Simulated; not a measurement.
## Rb: settings compared

input.yaml:

```yaml
crystal:
  lattice:
    - [5.70517594, 0.0, 0.0]
    - [0.0, 4.61184954, 0.0]
    - [0.0, 0.0, 12.30489167]
  atoms:
    - { symbol: Rb, position: [0.047, 0.25, 0.143] }
    - { symbol: Rb, position: [0.453, 0.75, 0.643] }
    - { symbol: Rb, position: [0.547, 0.25, 0.857] }
    - { symbol: Rb, position: [0.953, 0.75, 0.357] }
  symmetry: { tolerance: 0.0003 }
kpoints:
  mp_grid: { grid: [3, 4, 2], shift: [0, 0, 0] }
magnetization:
  spin_polarized: false
scf:
  occupations: { method: fermi_dirac }
hamiltonian:
  pseudopotentials: { kind: paw }
  xc: r2scan
basis:
  ecutwfc: 500
output:
  forces: true
  stress: true
  eigenvalues: true
  write_density: true
  write_potential: true
  elf: true
  volumetric_format: npy
```

The command:

```bash
dft run input.yaml --threads 1 --pin off --max-ram 2560MiB --backend cpu --events-out ev --progress --plain --runs-dir out
```

Origin of the cell: a database entry, scaled a little.

The smearing width isn't typed, so it takes its default of 0.1 eV.

Output of this run (shortened):

```
Pseudopotentials: kind: paw
Pseudopotential: Rb, paw, valence charge 9, recommended cutoff 500 eV (meta_gga), Rb.paw
Functional definition: r2SCAN
  exchange = r2scan_x(k0 = k0, k1 = k1, a1 = a1)
  correlation = r2scan_c
Crystal: 4 atoms, lattice volume = 323.759 Å³
Basis set: ecut = 500 eV, 8237 PW (Γ), exchange–correlation on 180×144×360 points (64 copies of the dense FFT grid, shifted against one another)
Bands: 22, of which v1, the nominal top of the filled ones, is band 18 counted from 1 (17 counted from 0)
Symmetry: 8 space group operations
Space group: Pnma (ITA 62), of the structure as read, at distance tolerance 2.1e-3 Å
k-points: 12 of 24
[… 3 lines left out …]
Initial density: superposition of atomic densities (neutral atoms: chi_scale 0, normalization atom), corrected by the library's trained network
Functional: x = r2scan, c = r2scan; τ floored in thin density (d = 2e-4 eV/Å³)
SCF iter   1: F=—  HF=-13110.562882 eV  Δρ=3.10e-3  dr2=4.19e-2  dr2_τ=3.60e-3
SCF iter   2: F=—  HF=-13110.583753 eV  Δρ=2.04e-3  dr2=2.72e-2  dr2_τ=3.95e-4
SCF iter   3: F=—  HF=-13110.592384 eV  Δρ=6.30e-4  dr2=5.00e-3  dr2_τ=7.04e-5
SCF iter   4: F=—  HF=-13110.592519 eV  Δρ=2.82e-4  dr2=3.38e-4  dr2_τ=1.59e-4
SCF iter   5: F=—  HF=-13110.592445 eV  Δρ=7.72e-5  dr2=4.52e-5  dr2_τ=4.13e-6
SCF iter   6: F=—  HF=-13110.592436 eV  Δρ=2.35e-5  dr2=3.69e-6  dr2_τ=4.47e-7
SCF iter   7: F=—  HF=-13110.592438 eV  Δρ=8.42e-6  dr2=9.99e-7  dr2_τ=5.67e-9
SCF iter   8: F=—  HF=-13110.592438 eV  Δρ=3.56e-6  dr2=1.08e-7  dr2_τ=2.67e-9
SCF iter   9: F=-13110.592438 eV  HF=-13110.592438 eV  Δρ=8.34e-7  dr2=4.10e-9  dr2_τ=1.18e-10
SCF 1 converged in 9 iterations: F = -13110.592438 eV  dr2 = 4.10e-9
SCF converged after 9 iterations
Free energy (F): -13110.592438 eV
Harris-Foulkes:  -13110.592438 eV  (|F-HF|=5.47e-9)
Internal energy: -13110.465320 eV  (E = F + TS)
E sigma→0 (E₀):  -13110.528879 eV
Entropy (-TS):   -0.127118 eV (-31.780 meV/atom)
Fermi energy:    2.683749 eV
--- Per-component energies (eV) ---
  E_band       = -495.972358
  E_kinetic    = 766.867824
  E_local      = -2905.726240  (includes V_loc(G=0)·N_el)
  E_nonlocal   = 690.883850
  E_hartree    = 832.703255
  E_xc         = -493.101452
  E_vxc        = -595.916863  (∫ρ·V_xc dr)
  E_paw        = -10539.410815  (= ΣΔE_a)
  E_vpaw       = -150.194076  (= ΣTr[D̂ρ^β])
  E_aug_tail   = -0.000002  (compensation charges beyond the density's cutoff)
  E_vtau       = 32.706756  (kinetic-family band-sum trace: ∫τ·v_τ [+ j·A + Jᵃ·Aᵃ] dr)
  E_ewald      = -1462.094031
  E_core_change = -0.587710  (= ΣΔE_core)
  E_smearing   = -0.127118  (= −TS)
  Σ components = -13110.592438   (vs F -13110.592438, Δ=0.00e0)
--- Forces (eV/Å), atoms counted from 1 ---
  atom   1  Rb     0.189776    -0.000000    -0.665421
  atom   2  Rb    -0.189776     0.000000    -0.665421
  atom   3  Rb     0.189776    -0.000000     0.665421
  atom   4  Rb    -0.189776     0.000000     0.665421
  max |Σ_I F_I| component: 2.78e-17 eV/Å
--- Stress (GPa, compression-positive) ---
       -0.898580      -0.000000       0.000000
       -0.000000       1.811582      -0.000000
        0.000000      -0.000000       2.030685
  P = ⅓ Tr σ = 0.9812 GPa (9.812 kbar)
```

The same input was run again with these changes:

1. `scf.lower_state_search` default → full; `kpoints.mp_grid.grid` [3, 4, 2] → [4, 6, 3]; `basis.xc_grid` default → 2
2. `kpoints.mp_grid.grid` [3, 4, 2] → [4, 5, 2]; `magnetization` { spin_polarized: false } → { spin_polarized: true } (starts: ferro); typed moments: Rb1 1, Rb2 2, Rb3 2, Rb4 1
3. `scf.eigensolver.kind` default → davidson; `basis.precision` default → f64
4. `hamiltonian.xc` r2scan → lc_wpbe; `scf.n_extra_bands` default → 32

```
 run          end  SCF iterations  P (GPa)  max force component (eV/Å)  moment (μB)  ΔE(σ→0) (meV/atom)
base    converged               9     0.98                       0.665            –                   0
   1  cut by time              11        –                           –            –                   –
   2    converged              26     1.02                       0.679         0.00              -22.28
   3    converged               9     0.98                       0.665            –                0.00
   4  cut by time              21        –                           –            –                   –
```

Energies are compared only where functional, datasets, charge and starting cell are the same.

Caveats of the base run: the k mesh is coarse if the cell is a metal.

Run 2: a starting moment was lost.

The base run took 29 s on 1 thread of Intel(R) Xeon(R) Platinum 8259CL CPU @ 2.50GHz (Skylake/Cascade Lake), on a shared host, peak memory 1.2 GiB, from the program's own first density.
